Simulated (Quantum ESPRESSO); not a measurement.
A calculation with Quantum ESPRESSO 7.5 of NiH (ASE script, Cartesian positions):

File run.py:

```python
import numpy as np
from ase.calculators.espresso import Espresso, EspressoProfile
from ase.io import read

atoms = read('NiH.xyz')
atoms.set_initial_magnetic_moments([1.0, 0.0])

input_data = {
    'control': {'calculation': 'scf', 'prefix': 'pwscf', 'outdir': './tmp', 'tprnfor': True, 'tstress': True, 'disk_io': 'nowf'},
    'system': {'ecutwfc': 60.0, 'ecutrho': 480.0, 'nbnd': 19, 'occupations': 'smearing', 'smearing': 'fd', 'degauss': 0.00367493, 'nspin': 2},
    'electrons': {'conv_thr': 4e-10, 'electron_maxstep': 120, 'mixing_beta': 0.3},
}
pseudopotentials = {'Ni': 'ni_pbe_v1.4.uspp.F.UPF', 'H': 'H.pbe-rrkjus_psl.1.0.0.UPF'}
profile = EspressoProfile(command='pw.x', pseudo_dir='pseudo')
dft = Espresso(profile=profile, input_data=input_data, pseudopotentials=pseudopotentials, kpts=(12, 12, 12), koffset=(0, 0, 0))
atoms.calc = dft

print(f'energy {atoms.get_potential_energy():.8f} eV')
print('forces (eV/A)')
print(np.round(atoms.get_forces(), 6))
print('stress (eV/A^3, Voigt)')
print(np.round(atoms.get_stress(), 8))
print(f'Fermi level {dft.get_fermi_level():.4f} eV')
```

Contents of NiH.xyz:

```xyz
2
Lattice="0.0000000000 1.8386712457 1.8386712457 1.8386712457 0.0000000000 1.8386712457 1.8386712457 1.8386712457 0.0000000000" Properties=species:S:1:pos:R:3 pbc="T T T"
Ni     0.0000000000      0.0000000000      0.0000000000
H      1.8386712457      1.8386712457      1.8386712457
```

Potentials or basis: SSSP 1.3 efficiency PBE.

Command:

```console
$ OMP_NUM_THREADS=1 python run.py
```

The cell comes from a database or a generator and needn't be the stable form of this composition.

Task: Write the same calculation in another form: native input, structure typed inline.

Result: As run:

The input pw.in:

```
&CONTROL
  calculation = 'scf'
  prefix = 'pwscf'
  outdir = './tmp'
  pseudo_dir = './pseudo'
  tprnfor = .true.
  tstress = .true.
  disk_io = 'nowf'
/
&SYSTEM
  ibrav = 0
  nat = 2
  ntyp = 2
  ecutwfc = 60
  ecutrho = 480
  nbnd = 19
  occupations = 'smearing'
  smearing = 'fd'
  degauss = 0.00367493
  nspin = 2
  starting_magnetization(1) = 0.0556
  starting_magnetization(2) = 0
/
&ELECTRONS
  conv_thr = 4d-10
  electron_maxstep = 120
  mixing_beta = 0.3
/
ATOMIC_SPECIES
Ni    58.6934 ni_pbe_v1.4.uspp.F.UPF
H      1.0080 H.pbe-rrkjus_psl.1.0.0.UPF
CELL_PARAMETERS angstrom
   0.0000000000    1.8386712457    1.8386712457
   1.8386712457    0.0000000000    1.8386712457
   1.8386712457    1.8386712457    0.0000000000
ATOMIC_POSITIONS crystal
Ni     0.0000000000    0.0000000000    0.0000000000
H      0.5000000000    0.5000000000    0.5000000000
K_POINTS automatic
12 12 12 0 0 0
```

Potentials or basis: SSSP 1.3 efficiency PBE.

The run is started by

```sh
$ OMP_NUM_THREADS=1 pw.x -in pw.in > pw.out
```

Both were run:

|  | ASE script, Cartesian positions | native input, structure typed inline |
| --- | --- | --- |
| Pressure | 7.8 GPa | 7.8 GPa |
| Band gap on the k mesh | none (metal or under the smearing width) | none (metal or under the smearing width) |
| Net moment | 0.00 μB per cell | 0.00 μB per cell |
| Absolute moment | 0.00 μB per cell | 0.00 μB per cell |
| Valence electrons inside the program's atomic spheres | Ni 15.14; H 1.13 | Ni 15.14; H 1.13 |

Keys that steer only the numerical path or the files written may differ.

Timing: of two timed runs behind this (PBE single point; inputs of 2 atoms), the shorter took 18 s of wall time and the longer 34 s, on one thread of Arm Neoverse V1 or Intel Xeon 6975P-C (Granite Rapids). The hosts were shared, so the times are rough.
